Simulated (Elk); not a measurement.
# Cd2Hg: how far the settings move the result

Aim: repeat a run on Cd2Hg with other settings (k mesh 4×4×4, nrmtscf 3, epspot 1e-05) and see what moves. Methods of the runs shown: Elk.

Computed with Elk 11.2.3 with local patches (DFT, PBEsol, all-electron APW+lo, core hole, Dirac cores, scalar-relativistic bands, unless a step's input says otherwise).

### 1 The starting structure

The structure is tetragonal, space group I4/mmm (No. 139). The conventional cell has a = 4.018 Å, b = 4.018 Å, c = 8.582 Å, α = 90.00°, β = 90.00°, γ = 90.00°. Cd (site symmetry 4mm) has 5 Cd at 2.85 to 3.19 Å and 5 Hg at 2.87 to 3.18 Å as nearest neighbours. Around Hg (site symmetry 4/mmm) lie 10 Cd at 2.87 to 3.18 Å.

Structure file:

```cif
data_structure
_symmetry_space_group_name_H-M 'P 1'
_symmetry_Int_Tables_number 1
_cell_length_a 5.1463
_cell_length_b 5.1463
_cell_length_c 10.2925
_cell_angle_alpha 134.043
_cell_angle_beta 134.043
_cell_angle_gamma 67.021
_cell_volume 138.55
loop_
_atom_site_label
_atom_site_type_symbol
_atom_site_fract_x
_atom_site_fract_y
_atom_site_fract_z
_atom_site_occupancy
Cd1 Cd 0.33421 0.33421 0.00000 1
Cd2 Cd 0.33421 0.33421 0.50000 1
Cd3 Cd 0.66579 0.66579 0.00000 1
Cd4 Cd 0.66579 0.66579 0.50000 1
Hg1 Hg 0.00000 0.00000 0.00000 1
Hg2 Hg 0.00000 0.00000 0.50000 1
```

Elk's input and logs are in atomic units (hartree, bohr).

Atoms are numbered in the order of the input: Cd1, Cd2, Cd3, Cd4, Hg5, Hg6.

### 2 Reference

elk.in reads:

```
tasks
  0
  10

xctype
  22

rgkmax
  7.0

gmaxvr
  12.0

lmaxapw
  8

lmaxo
  6

lmaxi
  3

nrmtscf
  1.5

nempty
  10

epspot
  1e-06

epsengy
  1e-05

maxscl
  120

lradstp
  4

swidth
  0.003

sppath
  './'

avec
  -3.79650555902 3.79650555902 8.10856475693
  3.79650555902 -3.79650555902 8.10856475693
  7.59301111804 7.59301111804 -16.21712951387

atoms
  3
  'Cd.in'
  4
  0.334210110000 0.334210110000 0.000000000000   0.000 0.000 0.000
  0.334210110000 0.334210110000 0.500000000000   0.000 0.000 0.000
  0.665789890000 0.665789890000 0.000000000000   0.000 0.000 0.000
  0.665789890000 0.665789890000 0.500000000000   0.000 0.000 0.000
  'Hg_h1.in'
  1
  0.000000000000 0.000000000000 0.000000000000   0.000 0.000 0.000
  'Hg.in'
  1
  0.000000000000 0.000000000000 0.500000000000   0.000 0.000 0.000

ngridk
  7 7 7

wplot
  150 100 1
  -0.45 0.75
```

Cd.in reads:

```
 'Cd'                                       : spsymb
 'cadmium'                                  : spname
  -48.0000                                  : spzn
   204912.7176                              : spmass
  0.288675E-06    2.4700    41.8471    600    : rminsp, rmt, rmaxsp, nrmt
  15                                        : nstsp
   1   0   1   2.00000  T                   : nsp, lsp, ksp, occsp, spcore
   2   0   1   2.00000  T
   2   1   1   2.00000  T
   2   1   2   4.00000  T
   3   0   1   2.00000  T
   3   1   1   2.00000  T
   3   1   2   4.00000  T
   3   2   2   4.00000  T
   3   2   3   6.00000  T
   4   0   1   2.00000  T
   4   1   1   2.00000  F
   4   1   2   4.00000  F
   4   2   2   4.00000  F
   4   2   3   6.00000  F
   5   0   1   2.00000  F
   1                                        : apword
    0.1500   0  F                           : apwe0, apwdm, apwve
   0                                        : nlx
   5                                        : nlorb
   0   2                                    : lorbl, lorbord
    0.1500   0  F                           : lorbe0, lorbdm, lorbve
    0.1500   1  F
   1   2                                    : lorbl, lorbord
    0.1500   0  F                           : lorbe0, lorbdm, lorbve
    0.1500   1  F
   2   2                                    : lorbl, lorbord
    0.1500   0  F                           : lorbe0, lorbdm, lorbve
    0.1500   1  F
   1   2                                    : lorbl, lorbord
    0.1500   0  F                           : lorbe0, lorbdm, lorbve
   -2.3934   0  T
   2   2                                    : lorbl, lorbord
    0.1500   0  F                           : lorbe0, lorbdm, lorbve
   -0.4270   0  T
```

Hg_h1.in reads:

```
 'Hg_h1'    : spsymb
 'mercury'                                  : spname
  -80.0000    : spzn
   365653.2015                              : spmass
  0.223607E-06    2.6600    36.5968    700    : rminsp, rmt, rmaxsp, nrmt
  23    : nstsp
   1   0   1   2.00000  T    : nsp, lsp, ksp, occsp, spcore
   2   0   1   2.00000  T
   2   1   1   2.00000  T
   2   1   2   4.00000  T
   3   0   1   2.00000  T
   3   1   1   2.00000  T
   3   1   2   4.00000  T
   3   2   2   4.00000  T
   3   2   3   6.00000  T
   4   0   1   2.00000  T
   4   1   1   2.00000  T
   4   1   2   4.00000  T
   4   2   2   4.00000  T
   4   2   3   6.00000  T
   4   3   3   6.00000  T
   4   3   4   7.00000  T
   5   0   1   2.00000  T
   5   1   1   2.00000  F
   5   1   2   4.00000  F
   5   2   2   4.00000  F
   5   2   3   6.00000  F
   6   0   1   2.00000  F
   6   1   1   1.00000  F
   1                                        : apword
    0.1500   0  F                           : apwe0, apwdm, apwve
   0                                        : nlx
   5                                        : nlorb
   0   2                                    : lorbl, lorbord
    0.1500   0  F                           : lorbe0, lorbdm, lorbve
    0.1500   1  F
   1   2                                    : lorbl, lorbord
    0.1500   0  F                           : lorbe0, lorbdm, lorbve
    0.1500   1  F
   2   2                                    : lorbl, lorbord
    0.1500   0  F                           : lorbe0, lorbdm, lorbve
    0.1500   1  F
   1   2                                    : lorbl, lorbord
    0.1500   0  F                           : lorbe0, lorbdm, lorbve
   -2.2710   0  T
   2   2                                    : lorbl, lorbord
    0.1500   0  F                           : lorbe0, lorbdm, lorbve
   -0.3442   0  T
```

Hg.in reads:

```
 'Hg'                                       : spsymb
 'mercury'                                  : spname
  -80.0000                                  : spzn
   365653.2015                              : spmass
  0.223607E-06    2.6600    36.5968    700    : rminsp, rmt, rmaxsp, nrmt
  22                                        : nstsp
   1   0   1   2.00000  T                   : nsp, lsp, ksp, occsp, spcore
   2   0   1   2.00000  T
   2   1   1   2.00000  T
   2   1   2   4.00000  T
   3   0   1   2.00000  T
   3   1   1   2.00000  T
   3   1   2   4.00000  T
   3   2   2   4.00000  T
   3   2   3   6.00000  T
   4   0   1   2.00000  T
   4   1   1   2.00000  T
   4   1   2   4.00000  T
   4   2   2   4.00000  T
   4   2   3   6.00000  T
   4   3   3   6.00000  T
   4   3   4   8.00000  T
   5   0   1   2.00000  T
   5   1   1   2.00000  F
   5   1   2   4.00000  F
   5   2   2   4.00000  F
   5   2   3   6.00000  F
   6   0   1   2.00000  F
   1                                        : apword
    0.1500   0  F                           : apwe0, apwdm, apwve
   0                                        : nlx
   5                                        : nlorb
   0   2                                    : lorbl, lorbord
    0.1500   0  F                           : lorbe0, lorbdm, lorbve
    0.1500   1  F
   1   2                                    : lorbl, lorbord
    0.1500   0  F                           : lorbe0, lorbdm, lorbve
    0.1500   1  F
   2   2                                    : lorbl, lorbord
    0.1500   0  F                           : lorbe0, lorbdm, lorbve
    0.1500   1  F
   1   2                                    : lorbl, lorbord
    0.1500   0  F                           : lorbe0, lorbdm, lorbve
   -2.2710   0  T
   2   2                                    : lorbl, lorbord
    0.1500   0  F                           : lorbe0, lorbdm, lorbve
   -0.3442   0  T
```

On the command line:

```console
$ OMP_NUM_THREADS=2 elk
```

The last loop of INFO.OUT:

```text
┌──────────────────┐
│ Loop number : 18 │
└──────────────────┘

Energies :
 Fermi                       :     0.22415200359135
 sum of occupied eigenvalues :     -37701.147956920
 electron kinetic            :      68815.989366343
 core electron kinetic       :      67638.200469487
 Coulomb                     :     -129154.76756946
 Coulomb potential           :     -104748.16520154
 nuclear-nuclear             :     -5696.9741282554
 electron-nuclear            :     -142295.62501642
 Hartree                     :      18837.831575209
 Madelung                    :     -76780.684968689
 xc potential                :     -1768.9721217190
 exchange                    :     -1321.4725683868
 correlation                 :     -22.651252476655
 electron entropic           :    -0.15498460332532E-02
 total energy                :     -61682.903573828

Density of states at Fermi energy :    52.61842124
 (states/Hartree/unit cell)

Estimated indirect band gap :   0.1039962265E-02
 from k-point 49 to k-point 55
Estimated direct band gap   :   0.1134902554E-01
 at k-point 23

Charges :
 core                        :    243.0000000
 valence                     :    109.0000000
 interstitial                :    9.632813768
 muffin-tins (core leakage)
  species : 1 (Cd)
   atom 1                    :    46.35185413     (  0.4839958360E-03)
   atom 2                    :    46.34126473     (  0.4834497760E-03)
   atom 3                    :    46.35185413     (  0.4839958360E-03)
   atom 4                    :    46.34126473     (  0.4834497760E-03)
  species : 2 (Hg_h1)
   atom 1                    :    78.35151469     (  0.1002779382E-03)
  species : 3 (Hg)
   atom 1                    :    78.62943383     (  0.1542781420E-03)
 total in muffin-tins        :    342.3671862
 total calculated charge     :    351.9970101
 total charge                :    352.0000000
 error                       :   0.2989879051E-02

┌──────────────────────────────┐
│ Self-consistent loop stopped │
└──────────────────────────────┘

Warning : core states of species 1 leak from the muffin-tin :   0.4839958360E-03

Warning : core states of species 2 leak from the muffin-tin :   0.1002779382E-03

Warning : core states of species 3 leak from the muffin-tin :   0.1542781420E-03

Wrote STATE.OUT
```

Wall time 1.8 min (2 threads of Arm Neoverse V2, shared host); peak memory 0.21 GiB.

This run gives: no gap.

### 3 With k mesh 4×4×4, nrmtscf 3, epspot 1e-05

elk.in, as its differences from that of step 2:

```diff
@@ -2,3 +2,2 @@
   0
-  10
 
@@ -23,3 +22,3 @@
 nrmtscf
-  1.5
+  3
 
@@ -29,3 +28,3 @@
 epspot
-  1e-06
+  1e-05
 
@@ -67,6 +66,2 @@
 ngridk
-  7 7 7
-
-wplot
-  150 100 1
-  -0.45 0.75
+  4 4 4
```

Cd.in is that of step 2.

Hg_h1.in is that of step 2.

Hg.in is that of step 2.

On the command line:

```console
$ OMP_NUM_THREADS=2 elk
```

Standard output:

```text
┌─────────────────────────────────┐
│ Elk code version 11.2.3 started │
└─────────────────────────────────┘

┌──────────────────┐
│ Current task : 0 │
└──────────────────┘

Warning(atom): maximum iterations exceeded

[...]

[...]

[... this warning comes again in later loops ...]

┌──────────────────┐
│ Elk code stopped │
└──────────────────┘
```

INFO.OUT:

```text
┌─────────────────────────┐
│ Elk code version 11.2.3 │
└─────────────────────────┘

All units are atomic (Hartree, Bohr, etc.)

┌─────────────────────────────────────────────────┐
│ Ground-state run starting from atomic densities │
└─────────────────────────────────────────────────┘

Lattice vectors :
  -3.796505559       3.796505559       8.108564757
   3.796505559      -3.796505559       8.108564757
   7.593011118       7.593011118      -16.21712951

Reciprocal lattice vectors :
  0.2550792282E-12  0.8274958655      0.3874412732
  0.8274958655      0.2550792282E-12  0.3874412732
  0.4137479328      0.4137479328      0.6749914374E-18

Unit cell volume      :    934.9794309
Brillouin zone volume :   0.2653001823

Muffin-tin inner radius fraction :   0.1000000000E-01

Nuclei treated as point charges

Species : 1 (Cd)
 parameters loaded from : Cd.in
 name : cadmium
 nuclear charge    :   -48.00000000
 electronic charge :    48.00000000
 atomic mass :    204912.7176
 muffin-tin radius :    2.470000000
 number of radial points in muffin-tin :   1797
 inner part over the whole radius :   0.9699581623E-02
 number on inner part of muffin-tin    :   1309
 approximate nuclear radius :   0.8708852602E-04
 number of mesh points to nuclear radius :    718
 atomic positions (lattice), magnetic fields (Cartesian) :
  1 :   0.33421011  0.33421011  0.00000000    0.00000000  0.00000000  0.00000000
  2 :   0.33421011  0.33421011  0.50000000    0.00000000  0.00000000  0.00000000
  3 :  -0.33421011 -0.33421011  0.00000000    0.00000000  0.00000000  0.00000000
  4 :  -0.33421011 -0.33421011  0.50000000    0.00000000  0.00000000  0.00000000

Species : 2 (Hg_h1)
 parameters loaded from : Hg_h1.in
 name : mercury
 nuclear charge    :   -80.00000000
 electronic charge :    80.00000000
 atomic mass :    365653.2015
 muffin-tin radius :    2.660000000
 number of radial points in muffin-tin :   2097
 inner part over the whole radius :   0.9921218519E-02
 number on inner part of muffin-tin    :   1541
 approximate nuclear radius :   0.1038385165E-03
 number of mesh points to nuclear radius :    874
 atomic positions (lattice), magnetic fields (Cartesian) :
  1 :   0.00000000  0.00000000  0.00000000    0.00000000  0.00000000  0.00000000

Species : 3 (Hg)
 parameters loaded from : Hg.in
 name : mercury
 nuclear charge    :   -80.00000000
 electronic charge :    80.00000000
 atomic mass :    365653.2015
 muffin-tin radius :    2.660000000
 number of radial points in muffin-tin :   2097
 inner part over the whole radius :   0.9921218519E-02
 number on inner part of muffin-tin    :   1541
 approximate nuclear radius :   0.1038385165E-03
 number of mesh points to nuclear radius :    874
 atomic positions (lattice), magnetic fields (Cartesian) :
  1 :   0.00000000  0.00000000  0.50000000    0.00000000  0.00000000  0.00000000

Total number of atoms per unit cell :    6
Total muffin-tin volume :    410.1624999
 ratio of muffin-tin to unit cell volume :   0.4386861212

Spin treatment :
 spin-unpolarised

Number of Bravais lattice symmetries :    8
Number of crystal symmetries         :    8
Crystal has inversion symmetry
Real symmetric eigensolver will be used

k-point grid :      4     4     4
k-point offset :    0.000000000       0.000000000       0.000000000
k-point set is reduced with full crystal symmetry group
Total number of k-points :       21

Muffin-tin radius times maximum |G+k| :    7.000000000
 using average radius
Maximum |G+k| for APW functions       :    2.763157895
Maximum (1/2)|G+k|²                   :    3.817520776
Maximum |G| for potential and density :    12.00000000
Constant for pseudocharge density :    8
 order of it for each species :   15  15  15
 order of it for pair densities of each species (exact exchange by exxq0 0: 15) :    9  11  11
Radial integration step length :    4

G-vector grid sizes :     40    40    75
Number of G-vectors :    27319

Maximum angular momentum used for
 APW functions            :    8
 outer part of muffin-tin :    6
 inner part of muffin-tin :    3

Total nuclear charge    :   -352.0000000
Total core charge       :    243.0000000
Total valence charge    :    109.0000000
Total excess charge     :    0.000000000
Total electronic charge :    352.0000000

Effective Wigner radius, rₛ :   0.8591261297

Number of empty states         :     60
Total number of valence states :    115
Total number of core states    :    244

Third-order local-orbitals added for an l without core states : T
Total number of local-orbitals :    102

Exchange-correlation functional :     22     0     0
 PBEsol, Phys. Rev. Lett. 100, 136406 (2008)
 gradient requirement :    1
 generalised gradient approximation (GGA)

Smearing type :    3
 Fermi-Dirac
Smearing width :   0.3000000000E-02
Effective electronic temperature (K) :    947.3250744

Mixing type :    3
 Broyden mixing, J. Phys. A: Math. Gen. 17, L317 (1984)

Kohn-Sham potential initialised from atomic data

┌──────────────────────────────┐
│ Self-consistent loop started │
└──────────────────────────────┘

[... loops 1 to 17 left out ...]

┌──────────────────┐
│ Loop number : 18 │
└──────────────────┘

Energies :
 Fermi                       :     0.22943612289246
 sum of occupied eigenvalues :     -37701.143349329
 electron kinetic            :      68815.997532753
 core electron kinetic       :      67638.201803300
 Coulomb                     :     -129154.77649813
 Coulomb potential           :     -104748.16792342
 nuclear-nuclear             :     -5696.9741282554
 electron-nuclear            :     -142295.63656933
 Hartree                     :      18837.834199451
 Madelung                    :     -76780.692536422
 xc potential                :     -1768.9729586671
 exchange                    :     -1321.4732184372
 correlation                 :     -22.651077687410
 electron entropic           :    -0.18621109455156E-02
 total energy                :     -61682.905123612

Density of states at Fermi energy :    63.67470367
 (states/Hartree/unit cell)

Estimated indirect band gap :   0.1661122855E-02
 from k-point 11 to k-point 13
Estimated direct band gap   :   0.4196119636E-02
 at k-point 8

Charges :
 core                        :    243.0000000
 valence                     :    109.0000000
 interstitial                :    9.626965756
 muffin-tins (core leakage)
  species : 1 (Cd)
   atom 1                    :    46.35570246     (  0.4853225628E-03)
   atom 2                    :    46.34197802     (  0.4846606219E-03)
   atom 3                    :    46.35570246     (  0.4853225628E-03)
   atom 4                    :    46.34197802     (  0.4846606219E-03)
  species : 2 (Hg_h1)
   atom 1                    :    78.35000688     (  0.1016106363E-03)
  species : 3 (Hg)
   atom 1                    :    78.62766640     (  0.1555892297E-03)
 total in muffin-tins        :    342.3730342
 total calculated charge     :    351.9968760
 total charge                :    352.0000000
 error                       :   0.3123979181E-02

┌──────────────────────────────┐
│ Self-consistent loop stopped │
└──────────────────────────────┘

Warning : core states of species 1 leak from the muffin-tin :   0.4853225628E-03

Warning : core states of species 2 leak from the muffin-tin :   0.1016106363E-03

Warning : core states of species 3 leak from the muffin-tin :   0.1555892297E-03

Wrote STATE.OUT
```

Run time: 52 s. Hardware: 2 threads of Arm Neoverse V2, shared host; peak memory 0.19 GiB.

Result: no gap.

### 4 Comparison

| run | total energy (Ha) | sphere charge Cd1 (e) | sphere charge Hg5 (e) |
| --- | --- | --- | --- |
| reference (PBEsol) | -61682.9036 | 46.352 | 78.352 |
| changed (PBEsol) | -61682.9051 | 46.356 | 78.350 |

### 5 What came out

```
                         quantity          value
           change of total energy  -7.0 meV/atom
largest change of a sphere charge        0.004 e
                              gap    none → none
```

**Reading.** The total energy moves by -7.0 meV/atom. Sphere charges move by at most 0.004 e. More than one setting changed, so the shift can have more than one cause.
